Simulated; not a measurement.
# NbB2: the crystal squeezed far, part 2 of 2

Aim: compress NbB2 step by step, far beyond the usual range, and follow pressure and electronic structure. Methods of the runs shown: PAW. Its runs: volume scaled by 1 (PAW); volume scaled by 0.85 (PAW); volume scaled by 0.6 (PAW); volume scaled by 0.4 (PAW).

DFT PBE; a Materials Project cell. The steps go on from the part before.

## (4) Volume scaled by 0.6, PAW

Contents of input.yaml:

```yaml
crystal:
  lattice:
    - [2.6239982664, 0.0, 0.0]
    - [-1.3119991332, 2.2724491582, 0.0]
    - [0.0, 0.0, 2.821456274]
  atoms:
    - { symbol: Nb, position: [0.0, 0.0, 0.0] }
    - { symbol: B, position: [0.3333333333, 0.6666666667, 0.5] }
    - { symbol: B, position: [0.6666666667, 0.3333333333, 0.5] }
kpoints:
  mp_grid: { grid: [13, 13, 11] }
  band_path:
    path:
      - [0.0, 0.0, 0.0]
      - [0.5, 0.0, 0.0]
      - [0.3333333333, 0.3333333333, 0.0]
      - [0.0, 0.0, 0.0]
      - [0.0, 0.0, 0.5]
      - [0.5, 0.0, 0.5]
      - [0.3333333333, 0.3333333333, 0.5]
      - [0.0, 0.0, 0.5]
      - [0.5, 0.0, 0.5]
    npoints: 6
scf:
  occupations: { method: fermi_dirac, width: 0.05 }
hamiltonian:
  xc: pbe
  pseudopotentials: { kind: paw }
output:
  forces: true
  stress: true
  eigenvalues: true
  efg: { contact_densities: true }
  populations: true
  write_density: true
  write_potential: true
  elf: true
  volumetric_format: npy
```

Launch:

```sh
dft run input.yaml --threads 1 --pin off --max-ram 3072MiB --backend cpu --events-out ev --progress --plain --runs-dir out
```

Log:

```text
Nb: output.efg is read without spin–orbit coupling, which moves field gradients at and beside such atoms by some per cent and up to a factor of two; PAW files take it under magnetization.noncollinear and magnetization.spin_orbit
Engine: dft
Pseudopotentials: kind: paw
Pseudopotential: Nb, paw, valence charge 13, recommended cutoff 420 eV (normal)
Pseudopotential: B, paw, valence charge 3, recommended cutoff 420 eV (normal)
Functional definition: PBE
  parameter kappa = 0.804
  parameter beta = 0.06672455060314922
  exchange = pbe_x(kappa = kappa, mu = beta*pi^2/3)
  correlation = pbe_c(beta = beta)
Crystal: 3 atoms, lattice volume = 16.824 Å³
Basis set: ecut = 420 eV, 339 PW (Γ), exchange–correlation on 36×36×40 points (8 copies of the dense FFT grid, shifted against one another)
Bands: 14, of which v1, the nominal top of the filled ones, is band 10 counted from 1 (9 counted from 0)
Symmetry: 24 space group operations
Space group: P6/mmm (ITA 191), of the structure as read, at distance tolerance 2.6e-5 Å
k-points: 126 of 1859
Non-local potential: Nb, projectors of the file, l = 0: 3, l = 1: 2, l = 2: 2, l = 3: 1
Non-local potential: B, projectors of the file, l = 0: 2, l = 1: 2, l = 2: 1
PAW form: soft (Blöchl's): semilocal exchange-correlation on the pseudo side does not see the compensation charge
PAW one-centre angular grid: Nb, 590 points (default); XC on 64 Gauss nodes
PAW one-centre angular grid: B, 110 points (default); XC on 64 Gauss nodes
Initial density: superposition of atomic densities (neutral atoms: chi_scale 0, normalization atom), corrected by the library's trained network
Initial wavefunctions: pseudopotential atomic-orbital guess
Functional: x = pbe(κ = 0.804, μ = 0.2195149727645171), c = pbe(β = 0.06672455060314922)
SCF iter   1: F=—  HF=-4857.483260 eV  |F-HF|=—  |Δ(HF+E_count)|=         —  Δρ=2.00e-2  dr2=6.47e-2  ethr=1.77e-3  ⟨swp⟩=5.7  Hψ=10402  notcnv=0
preconditioner: auto → none  [metal: Δε(μ)=0.081 eV  Ē_g=22.185 eV  σ=0.050 eV  W_gap=0.39  n_scr=8 (ndim 8)  ℏωp=37.3 eV  f_vac=0.000  D(μ)=0.50/eV (n_scr^D=2)  sad-step TF]
SCF iter   2: F=—  HF=-4857.473951 eV  |F-HF|=—  |Δ(HF+E_count)|=   9.31e-3  Δρ=1.38e-2  dr2=3.42e-2  ethr=3.40e-4  ⟨swp⟩=1.0  Hψ=2775  notcnv=0
SCF iter   3: F=—  HF=-4857.462929 eV  |F-HF|=—  |Δ(HF+E_count)|=   1.10e-2  Δρ=1.22e-3  dr2=1.27e-4  ethr=1.80e-4  ⟨swp⟩=2.2  Hψ=2922  notcnv=0
SCF iter   4: F=—  HF=-4857.462975 eV  |F-HF|=—  |Δ(HF+E_count)|=   4.64e-5  Δρ=3.48e-4  dr2=1.58e-5  ethr=6.69e-7  ⟨swp⟩=2.0  Hψ=2926  notcnv=0
SCF iter   5: F=—  HF=-4857.462974 eV  |F-HF|=—  |Δ(HF+E_count)|=   5.14e-7  Δρ=4.80e-5  dr2=1.66e-7  ethr=8.33e-8  ⟨swp⟩=2.3  Hψ=2870  notcnv=0
SCF iter   6: F=-4857.462974 eV  HF=-4857.462974 eV  |F-HF|=1.48e-10  |Δ(HF+E_count)|=   1.24e-8  Δρ=4.53e-6  dr2=1.25e-9  ethr=5.26e-10  ⟨swp⟩=9.3  Hψ=11243  notcnv=0
SCF 1 converged in 6 iterations: F = -4857.462974 eV  dr2 = 1.25e-9
NSCF: frozen V_eff on 49 k-points
SCF converged after 6 iterations
Free energy (F): -4857.462974 eV
Harris-Foulkes:  -4857.462974 eV  (|F-HF|=1.48e-10)
Internal energy: -4857.458209 eV  (E = F + TS)
E sigma→0 (E₀):  -4857.460592 eV
Entropy (-TS):   -0.004766 eV (-1.589 meV/atom)
Fermi energy:    30.275925 eV
--- Per-component energies (eV) ---
  E_band       = 187.153359
  E_kinetic    = 567.340736
  E_local      = -398.472906  (includes V_loc(G=0)·N_el)
  E_nonlocal   = 150.019812
  E_hartree    = 153.056340
  E_xc         = -262.266471
  E_vxc        = -318.869129  (∫ρ·V_xc dr)
  E_paw        = -3235.450292  (= ΣΔE_a)
  E_vpaw       = -118.977728  (= ΣTr[D̂ρ^β])
  E_aug_tail   = 0.000001  (compensation charges beyond the density's cutoff)
  E_ewald      = -1831.685428
  E_smearing   = -0.004766  (= −TS)
  E_closure    = 0.000000  (closes the sum)
  Σ components = -4857.462974   (vs F -4857.462974, Δ=0.00e0)
--- Forces (eV/Å), atoms counted from 1 ---
  atom   1  Nb    -0.00000000     0.00000000     0.00000000
  atom   2  B     -0.00000000     0.00000000     0.00000000
  atom   3  B     -0.00000000    -0.00000000     0.00000000
  max |Σ_I F_I| component: 2.22e-16 eV/Å
--- Stress (GPa, compression-positive) ---
      392.937751       0.000000      -0.000000
        0.000000     392.937751      -0.000000
       -0.000000      -0.000000     378.783950
  P = ⅓ Tr σ = 388.2198 GPa (3882.198 kbar)
--- PAW observables at the nuclei: V_zz in 10²¹ V/m², potentials from the cell's mean, atoms counted from 1 ---
  atom   1  Nb V_zz =    +6.270739   η = 0.0000   by run symmetry: allowed
            electrostatic potential = -6159.667101 V   contact ρ = 540922.632260 e/Å³
  atom   2  B  V_zz =    -0.067773   η = 0.0000   by run symmetry: allowed
            electrostatic potential = -350.019633 V   contact ρ = 488.072780 e/Å³
  atom   3  B  V_zz =    -0.067773   η = 0.0000   by run symmetry: allowed
            electrostatic potential = -350.019633 V   contact ρ = 488.072780 e/Å³
--- Band table (eV; the first three rows and the last of 126) ---
  k-point 0: bands = ["-25.3440", "-1.7052", "-0.0249", "-0.0249", "13.4786", "23.2482", "23.5764", "23.5764", "27.2400", "33.1619", "33.1619", "35.7738", "35.7738", "36.3313"]
  k-point 1: bands = ["-25.3289", "-1.8795", "-0.0111", "-0.0111", "13.8055", "23.1553", "23.7146", "23.7146", "27.3626", "32.0223", "32.0223", "35.1699", "35.1699", "36.4285"]
  k-point 2: bands = ["-25.2882", "-2.3221", "0.0262", "0.0262", "14.6885", "22.8015", "24.1274", "24.1274", "27.8523", "30.3657", "30.3657", "33.7159", "33.7159", "35.9214"]
  k-point 125: bands = ["-24.4173", "-2.4891", "-2.4617", "-1.9740", "16.1857", "17.0154", "23.4860", "24.8224", "25.7139", "34.7500", "38.6546", "39.4070", "40.2860", "40.7507"]
--- Löwdin populations: 3 sites ---
  site symbol       q [e]
     0     Nb     12.6113
     1      B      3.1653
     2      B      3.1653
  spilling = 0.003061 (of n_electrons = 19.000000)
```

Wall time 5 s (1 thread of Arm Neoverse V1, shared host); peak memory 0.35 GiB.

This run gives: pressure 388.22 GPa; no gap; Vzz Nb1 6.27 (η = 0.00), B2 -0.07 (η = 0.00) (10²¹ V/m²).

Density in a lattice plane of the grid's cell (edges 2.62 and 2.62 Å, at 0.500 of the third edge), which holds B.

Values in e/Å³, 12 rows by 12 columns:
```
0.43 0.49 0.62 0.81 1.04 1.19 1.21 1.05 0.82 0.62 0.49 0.43
0.52 0.62 0.78 0.94 1.01 1.03 1.06 0.97 0.78 0.62 0.53 0.49
0.68 0.81 0.94 0.88 0.69 0.73 0.95 0.97 0.82 0.69 0.62 0.62
0.91 1.04 1.01 0.69 0.47 0.72 1.06 1.05 0.92 0.82 0.78 0.82
1.14 1.19 1.03 0.73 0.72 1.03 1.21 1.15 1.05 0.97 0.97 1.05
1.25 1.21 1.06 0.95 1.06 1.21 1.25 1.21 1.06 0.95 1.06 1.21
1.14 1.05 0.97 0.97 1.05 1.15 1.21 1.03 0.72 0.73 1.03 1.19
0.91 0.82 0.78 0.82 0.92 1.05 1.06 0.72 0.47 0.69 1.01 1.04
0.68 0.62 0.62 0.69 0.82 0.97 0.95 0.73 0.69 0.88 0.94 0.81
0.52 0.49 0.53 0.62 0.78 0.97 1.06 1.03 1.01 0.94 0.78 0.62
0.43 0.43 0.49 0.62 0.82 1.05 1.21 1.19 1.04 0.81 0.62 0.49
0.40 0.43 0.52 0.68 0.91 1.14 1.25 1.14 0.91 0.68 0.52 0.43
```
Columns run along the first of these edges and rows up along the second, over one cell in 12 and 12 even steps from the bottom left corner. Atoms in the plane (fractional): B at (0.33, 0.67), B at (0.67, 0.33).

ELF in the same plane.

Ten even steps from ' ' (0.00) to '@' (0.83):
```
::::----==++**##%%@@@@@@@@@@%%%%##**++==--::::::
::----==++****####################**++==----::::
--====++********++++++++++**********++==--------
==++******++==--::::::::--==++******++++========
****##**++==::..      ..::==****####**++++++++++
##%%##**++::..        ..--++##########********##
%%%%%%**==..          ::++##%%%%%%%%##******##%%
@@@@%%**==..      ..--++##%%@@@@%%##**++**##%%%%
@@@@%%**==......::--++##@@@@@@%%##++====++##%%@@
@@@@%%**==::::::==**%%@@@@@@%%**==::::::==**%%@@
@@@@%%##++====++##%%@@@@@@##++--::......==**%%@@
@@%%%%##**++**##%%@@@@%%##++--..      ..==**%%@@
%%%%##******##%%%%%%%%##++::          ..==**%%%%
####********##########++--..        ..::++**##%%
**++++++++++**####****==::..      ..::==++**##**
==========++++******++==--::::::::--==++******++
----------==++**********++++++++++********++====
::::::----==++**####################****++==----
::::::::--==++**##%%%%@@@@@@@@@@%%##**++==----::
::::::--==++**##%%@@@@@@@@@@@@@@%%##**++==--::::
```
Columns run along the first of these edges and rows up along the second, over one cell in 24 and 20 even steps from the bottom left corner. Atoms in the plane (fractional): B at (0.33, 0.67), B at (0.67, 0.33).

Both are smooth fields of the valence electrons: close to the nuclei they are not physical.

Maxima of ELF outside the ion cores: 0.83 on the B–B line, 0.8 Å from B.

## (5) Volume scaled by 0.4, PAW

Edit input.yaml of step 4 so:

```diff
@@ -2,5 +2,5 @@
   lattice:
-    - [2.6239982664, 0.0, 0.0]
-    - [-1.3119991332, 2.2724491582, 0.0]
-    - [0.0, 0.0, 2.821456274]
+    - [2.292273625, 0.0, 0.0]
+    - [-1.1461368125, 1.9851671917, 0.0]
+    - [0.0, 0.0, 2.4647690831]
   atoms:
```

Launch:

```sh
dft run input.yaml --threads 1 --pin off --max-ram 3072MiB --backend cpu --events-out ev --progress --plain --runs-dir out
```

Log:

```text
Nb: output.efg is read without spin–orbit coupling, which moves field gradients at and beside such atoms by some per cent and up to a factor of two; PAW files take it under magnetization.noncollinear and magnetization.spin_orbit
[... 9 set-up lines as earlier in the session ...]
Crystal: 3 atoms, lattice volume = 11.216 Å³
Basis set: ecut = 420 eV, 213 PW (Γ), exchange–correlation on 32×32×36 points (8 copies of the dense FFT grid, shifted against one another)
Bands: 14, of which v1, the nominal top of the filled ones, is band 10 counted from 1 (9 counted from 0)
[... 1 set-up line as earlier in the session ...]
Space group: P6/mmm (ITA 191), of the structure as read, at distance tolerance 2.2e-5 Å
k-points: 126 of 1859
[... 8 set-up lines as earlier in the session ...]
SCF iter   1: F=—  HF=-4835.664640 eV  |F-HF|=—  |Δ(HF+E_count)|=         —  Δρ=4.38e-1  dr2=1.54e1  ethr=1.77e-3  ⟨swp⟩=6.1  Hψ=11197  notcnv=0
preconditioner: auto → none  [metal: Δε(μ)=0.015 eV  Ē_g=26.429 eV  σ=0.050 eV  W_gap=0.07  n_scr=2 (ndim 8)  ℏωp=45.7 eV  f_vac=0.001  D(μ)=0.50/eV (n_scr^D=2)  sad-step TF]
SCF iter   2: F=—  HF=-4831.624133 eV  |F-HF|=—  |Δ(HF+E_count)|=    4.04e0  Δρ=2.60e-1  dr2=5.25e0  ethr=1.77e-3  ⟨swp⟩=3.2  Hψ=4748  notcnv=0  defer=44
SCF iter   3: F=—  HF=-4829.367657 eV  |F-HF|=—  |Δ(HF+E_count)|=    2.26e0  Δρ=2.45e-2  dr2=5.31e-2  ethr=1.77e-3  ⟨swp⟩=3.4  Hψ=4612  notcnv=0  defer=45
SCF iter   4: F=—  HF=-4829.351415 eV  |F-HF|=—  |Δ(HF+E_count)|=   1.62e-2  Δρ=8.49e-3  dr2=5.04e-3  ethr=2.80e-4  ⟨swp⟩=3.2  Hψ=4109  notcnv=0  defer=46
SCF iter   5: F=—  HF=-4829.349547 eV  |F-HF|=—  |Δ(HF+E_count)|=   1.87e-3  Δρ=1.14e-3  dr2=1.14e-4  ethr=2.65e-5  ⟨swp⟩=2.0  Hψ=2938  notcnv=0  defer=46
SCF iter   6: F=—  HF=-4829.349510 eV  |F-HF|=—  |Δ(HF+E_count)|=   3.77e-5  Δρ=3.29e-4  dr2=8.79e-6  ethr=6.00e-7  ⟨swp⟩=2.8  Hψ=2785  notcnv=0  defer=46
SCF iter   7: F=—  HF=-4829.349507 eV  |F-HF|=—  |Δ(HF+E_count)|=   2.65e-6  Δρ=7.15e-5  dr2=3.14e-7  ethr=4.63e-8  ⟨swp⟩=2.5  Hψ=2456  notcnv=0  defer=46
SCF iter   8: F=-4829.349507 eV  HF=-4829.349507 eV  |F-HF|=5.01e-10  |Δ(HF+E_count)|=   1.06e-7  Δρ=3.80e-6  dr2=8.14e-10  ethr=5.26e-10  ⟨swp⟩=11.2  Hψ=13028  notcnv=0
SCF 1 converged in 8 iterations: F = -4829.349507 eV  dr2 = 8.14e-10
NSCF: frozen V_eff on 49 k-points
SCF converged after 8 iterations
Free energy (F): -4829.349507 eV
Harris-Foulkes:  -4829.349507 eV  (|F-HF|=5.01e-10)
Internal energy: -4829.344883 eV  (E = F + TS)
E sigma→0 (E₀):  -4829.347195 eV
Entropy (-TS):   -0.004624 eV (-1.541 meV/atom)
Fermi energy:    44.036143 eV
--- Per-component energies (eV) ---
  E_band       = 420.955031
  E_kinetic    = 654.347323
  E_local      = -134.299962  (includes V_loc(G=0)·N_el)
  E_nonlocal   = 171.760466
  E_hartree    = 102.282696
  E_xc         = -281.750982
  E_vxc        = -344.220385  (∫ρ·V_xc dr)
  E_paw        = -3244.928023  (= ΣΔE_a)
  E_vpaw       = -131.198031  (= ΣTr[D̂ρ^β])
  E_aug_tail   = -0.000004  (compensation charges beyond the density's cutoff)
  E_ewald      = -2096.756397
  E_smearing   = -0.004624  (= −TS)
  E_closure    = -0.000000  (closes the sum)
  Σ components = -4829.349507   (vs F -4829.349507, Δ=0.00e0)
--- Forces (eV/Å), atoms counted from 1 ---
  atom   1  Nb    -0.00000000     0.00000000     0.00000000
  atom   2  B     -0.00000000     0.00000000    -0.00000000
  atom   3  B      0.00000000    -0.00000000     0.00000000
  max |Σ_I F_I| component: 3.70e-17 eV/Å
--- Stress (GPa, compression-positive) ---
     1448.891010       0.000000      -0.000000
        0.000000    1448.891010      -0.000000
       -0.000000      -0.000000    1484.104358
  P = ⅓ Tr σ = 1460.6288 GPa (14606.288 kbar)
--- PAW observables at the nuclei: V_zz in 10²¹ V/m², potentials from the cell's mean, atoms counted from 1 ---
  atom   1  Nb V_zz =   -10.269779   η = 0.0000   by run symmetry: allowed
            electrostatic potential = -6177.930481 V   contact ρ = 540958.068460 e/Å³
  atom   2  B  V_zz =    +0.471321   η = 0.0000   by run symmetry: allowed
            electrostatic potential = -366.671416 V   contact ρ = 491.972725 e/Å³
  atom   3  B  V_zz =    +0.471321   η = 0.0000   by run symmetry: allowed
            electrostatic potential = -366.671416 V   contact ρ = 491.972725 e/Å³
--- Band table (eV; the first three rows and the last of 126) ---
  k-point 0: bands = ["-14.1556", "10.1373", "14.4787", "14.4787", "26.9759", "34.1131", "34.1131", "34.4384", "42.7497", "48.7018", "48.7018", "50.6618", "51.9152", "51.9152"]
  k-point 1: bands = ["-14.1034", "9.6676", "14.5260", "14.5260", "27.7370", "34.3013", "34.3013", "34.5317", "42.6876", "46.7044", "46.7044", "50.2515", "50.8242", "50.8242"]
  k-point 2: bands = ["-13.9600", "8.5408", "14.6553", "14.6553", "29.6270", "34.8538", "34.8642", "34.8642", "42.6060", "44.1000", "44.1000", "48.4426", "48.4426", "49.3788"]
  k-point 125: bands = ["-10.6512", "7.9258", "8.0005", "9.0718", "25.7470", "26.6384", "38.6562", "38.8565", "40.7201", "50.8820", "56.7098", "57.8076", "58.7583", "59.4009"]
--- Löwdin populations: 3 sites ---
  site symbol       q [e]
     0     Nb     12.8695
     1      B      3.0146
     2      B      3.0146
  spilling = 0.005335 (of n_electrons = 19.000000)
```

It took 4.8 s on 1 thread of Arm Neoverse V1, shared host; peak memory 0.35 GiB.

In short: pressure 1460.63 GPa; no gap; Vzz Nb1 -10.27 (η = 0.00), B2 0.47 (η = 0.00) (10²¹ V/m²).

Levels at the path's labelled points, in eV from the Fermi level:

| point | band 6 | band 7 | band 8 | band 9 | band 10 | band 11 | band 12 |
| --- | --- | --- | --- | --- | --- | --- | --- |
| Γ | -9.92 | -9.92 | -9.60 | -1.29 | 4.67 | 4.67 | 6.63 |
| M | -12.44 | -11.59 | -7.62 | -5.82 | 1.24 | 2.08 | 8.37 |
| K | -9.50 | -9.50 | -7.98 | -7.98 | -0.92 | -0.92 | 2.31 |
| Γ | -9.92 | -9.92 | -9.60 | -1.29 | 4.67 | 4.67 | 6.63 |
| A | -6.79 | -4.90 | -4.90 | -4.45 | -4.45 | -3.59 | -3.59 |
| L | -13.53 | -12.80 | -6.84 | 2.75 | 7.60 | 8.03 | 10.00 |
| H | -18.02 | -4.93 | -4.23 | -4.23 | 7.10 | 14.57 | 14.57 |
| A | -6.79 | -4.90 | -4.90 | -4.45 | -4.45 | -3.59 | -3.59 |
| L | -13.53 | -12.80 | -6.84 | 2.75 | 7.60 | 8.03 | 10.00 |

Density in a lattice plane of the grid's cell (edges 2.29 and 2.29 Å, at 0.500 of the third edge), which holds B.

Ten even steps from '0' (0.57 e/Å³) to '9' (1.94 e/Å³):
```
111223457889988654322111
112234567788877654322111
223345666666666544322211
234455554444556554332222
445565432223456554433333
566664310123566665444445
777664210124677766555556
888754211356888876655677
998764333578998776556788
998765456789998765456789
988765567789987533346789
877655667888865311245788
765555566777642101246677
554444456666532101346666
433333445565432223456554
222223345565544445555443
211222344566666666654332
111122345677888776543221
111122345688998875432211
111123456799999765432111
```
Columns run along the first of these edges and rows up along the second, over one cell in 24 and 20 even steps from the bottom left corner. Atoms in the plane (fractional): B at (0.33, 0.67), B at (0.67, 0.33).

ELF in the same plane.

Ten even steps from ' ' (0.01) to '@' (0.84):
```
::::::--==++**##%%%%%%@@@@%%%%%%##**++==--::::::
::::--==++++**##################**++====--::::::
----==++++++++++========++++******++====----::--
==++++++++====--::::::::--==++++**++++====----==
****##**++--....        ..--++**##****++======++
######**==::          ..--++########****++++****
%%%%%%**--::          ::++**%%%%%%##****++**####
@@%%%%**--..      ..::++##%%@@%%%%##++++++**##%%
@@@@%%**--::  ....--++##@@@@@@##**++====++**%%%%
@@@@%%**==--..::==**%%@@@@@@%%**==::..--==**%%@@
@@%%%%**++====++**##@@@@@@##++--....  ::--**%%@@
@@%%##**++++++##%%%%@@%%##++::..      ..--**%%%%
%%####**++****##%%%%%%**++::          ::--**%%%%
##****++++****########++--..          ::==**####
**++======++****##**++--..        ....--++**##**
====----====++++**++++==--::::::::--====++++++++
----::----====++******++++========++++++++++==--
::::::::--====++**##################**++++==--::
::::::::--==++**##%%%%%%@@@@%%%%%%##**++==--::::
....::::--==**##%%@@@@@@@@@@@@@@%%##**==--::::..
```
Columns run along the first of these edges and rows up along the second, over one cell in 24 and 20 even steps from the bottom left corner. Atoms in the plane (fractional): B at (0.33, 0.67), B at (0.67, 0.33).

Both are smooth fields of the valence electrons: close to the nuclei they are not physical.

The highest ELF values outside the cores: 0.84 on the B–B line, 0.7 Å from B.

## (6) The series in one table

```
method  volume over the first  volume (Å³/atom)  pressure (GPa)  SCF cycles, all passes   time
   PAW                      1             9.347           -1.83                       6  5.8 s
   PAW                   0.85             7.945           61.13                       6  5.6 s
   PAW                    0.6             5.608          388.22                       6    5 s
   PAW                    0.4             3.739         1460.63                       8  4.8 s
```

## (7) What came out

What follows sums up all 2 parts.

| quantity | value |
| --- | --- |
| PAW pressure at 0.4 of the volume | 1460.6 GPa |
| fitted bulk modulus at zero pressure (PAW) | 296 GPa |
| its pressure derivative | 3.79 |

At 0.4 of the starting volume PAW gives 1461 GPa. One third-order Birch-Murnaghan curve follows these points (B₀ = 296 GPa, B′ = 3.79, misfit at most 3.74 GPa). A fit over so wide a range leans to the high pressures, so B₀ can be off by several per cent. No all-electron run checks these rows here, and frozen cores can fail under such compression. The ions are at rest, and the electrons smeared by 0.05 eV.
